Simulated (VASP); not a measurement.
Runs of VASP 6.6.1 on Nd. The structure is cubic, space group Fm-3m (No. 225). The conventional cell has a = 5.210 Å, b = 5.210 Å, c = 5.210 Å, α = 90.00°, β = 90.00°, γ = 90.00°. Nd (site symmetry m-3m) has 12 Nd at 3.68 Å as nearest neighbours. This isn't the form of Nd at room conditions, which is double hcp.

| task | level | potentials or basis | cell | cutoff (eV) | smearing | gap on the mesh (eV) | pressure (GPa) | moment (μB) |
| --- | --- | --- | --- | --- | --- | --- | --- | --- |
| single point | PBE | VASP PAW PBE potentials, release 64 (Nd_3), 4f in core | as given | 600 | gaussian 0.05 eV | none | 0.1 | 0.00 |
| single point | RPBE | VASP PAW PBE potentials, release 64 (Nd_3), 4f in core | as given | 600 | gaussian 0.1 eV | none | 1.6 | 0.00 |
| single point | LDA | VASP PAW PBE potentials, release 64 (Nd_3), 4f in core | as given | 600 | gaussian 0.05 eV | none | (a) | 0.00 |
| single point | RPBE | VASP PAW PBE potentials, release 64 (Nd) | as given | 500 | gaussian 0.02 eV | none | (b) | 4.23 |
| single point | PBE | VASP PAW PBE potentials, release 64 (Nd) | cell strained at random at fixed volume | 520 | fermi-dirac 0.05 eV | none | -0.2 | 4.18 |

Alike in all rows: spin collinear, ferromagnetic start; k mesh 9 × 9 × 9.

**Question.** Estimate the missing entries.

**Answer.** (a) -3.6; (b) 1.4.

Caveats: the magnetic or orbital state may not be the lowest; spin-orbit coupling is left out, which moves the levels of the heavy elements; the 4f electrons are frozen in the core as for a trivalent ion, so they carry no moment and show no levels (some runs); the PAW data sets were made with another functional, which shifts forces and pressure a little (some runs); ASE's xc='lda' writes no GGA tag, so the PBE potentials set the functional and the run is PBE (some runs).

A k mesh can miss the band edges, and the runs leave out spin-orbit coupling on Nd.

A gap of «none» marks a metal or a gap under the smearing width.

The runs don't all hold the same shells in valence.

Wall times: RPBE single point (2 runs), 25 to 50 s each on one MPI rank of Intel Xeon Platinum 8559C (Emerald Rapids); LDA single point (2 runs), 40 to 70 s each on one MPI rank of Intel Xeon Platinum 8488C (Sapphire Rapids); PBE single point, 12 min on one MPI rank of Intel Xeon Platinum 8559C (Emerald Rapids). Launch command of the longest: `mpirun -np 1 vasp_std > vasp.out`. The times give a sense of scale, and aren't a controlled comparison. The hosts were shared, so the times are rough.
